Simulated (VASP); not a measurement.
Runs of VASP 6.6.1 on TiOs. It takes space group Pm-3m (No. 221, cubic). The conventional cell has a = 3.080 Å, b = 3.080 Å, c = 3.080 Å, α = 90.00°, β = 90.00°, γ = 90.00°. Ti (site symmetry m-3m) has 8 Os at 2.67 Å as nearest neighbours. Around Os (site symmetry m-3m) lie 8 Ti at 2.67 Å. 

```tsv
task	cell	gap on the mesh (eV)	pressure (GPa)
single point	atom 2 (Os) moved by [0.2, 0.0, 0.0] A	none	(a)
electric field gradients	z stretched by +3 % at fixed volume, crystal datasets	none	3.6
single point	as given	none	3.3
electric field gradients	z stretched by +3 % at fixed volume, PAW files	none	3.6
```

Alike in all rows: level PBE; potentials or basis VASP PAW PBE potentials, release 64 (Ti_sv, Os); no spin polarisation; k mesh 13 × 13 × 13; cutoff (eV) 520; smearing fermi-dirac 0.03 eV.

Problem. Fill in the values left out.

Solution. (a) 6.8.

Caveats: forces of over 1 eV/Å show positions far from the minimum, so gaps and moduli don't describe the material at rest (some runs).

A k mesh can miss the band edges, and the runs leave out spin-orbit coupling on Os.

A gap of «none» marks a metal or a gap under the smearing width.

Time and hardware: 4 timed runs behind this (inputs of 2 atoms) took 18 to 49 s of wall time each, on one MPI rank of AMD EPYC 9R45 (Zen 5). Launch command: `mpirun -np 1 vasp_std > vasp.out`. The hosts were shared with other jobs, which can slow a run.
